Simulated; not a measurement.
**Stress against strain in Cu₃N**

```xyz
4
Lattice="3.8140 0.0000 0.0000 0.0000 3.8140 0.0000 0.0000 0.0000 3.8140" Properties=species:S:1:pos:R:3 pbc="T T T"
Cu    1.9070    0.0000    0.0000
Cu    0.0000    1.9070    0.0000
Cu    0.0000    0.0000    1.9070
N     0.0000    0.0000    0.0000
```

Atoms are numbered in the order listed.

The cell comes from COD entry 1536894, which wasn't checked; take it as a given geometry.

Computed with an electronic-structure code, DFT, PBEsol, all-electron LAPW, scalar-relativistic.

Sampling and basis: a Γ-centred 10×10×10 k mesh, Fermi–Dirac smearing of 0.08 eV, basis error target 1 meV/atom, no spin polarisation.

The strain is applied along the Cartesian axes of the cell as listed (the other components stay zero). Fractional coordinates are held (clamped ions).

σ is the change of stress from the unstrained cell, whose pressure is -4.83 GPa (positive in compression); in σ tension is positive, so slopes are stress–strain coefficients at that pressure.

Only quantities that a quadratic follows smoothly over the whole series are listed; rougher ones are left out.

```csv
εzz,σzz (GPa),σxx (GPa)
-0.0200,-5.25,-1.06
0.0000,0.00,0.00
0.0100,2.21,0.48
0.0200,4.18,0.93
```

(1) Fit the series and read off the stiffness at zero strain.

(2) One run, at εzz = -0.0100, is withheld. Predict its row.

## Answers

(1) Least-squares fits y = p0 + p1 x + p2 x² to the rows give σzz (GPa): p1 = 236, p2 = -1300; σxx (GPa): p1 = 49.7, p2 = -160. So C11 = 236 GPa and C12 = 50 GPa, which gives B = (C11 + 2 C12)/3 = 112 GPa.

(2) The fits give -2.50, -0.51; the run gave -2.48, -0.51.

Timing: 5 timed runs behind this (inputs of 4 atoms) took 83 s to 2 min of wall time each (median 88 s), on one thread of Arm Neoverse V1 or Intel Xeon 6975P-C (Granite Rapids). Launch command: `dft run input.yaml --threads 1 --pin off --max-ram 4096MiB --backend cpu --events-out ev --progress --plain --runs-dir out`. The hosts were shared, so the times are rough. The program was a development build.
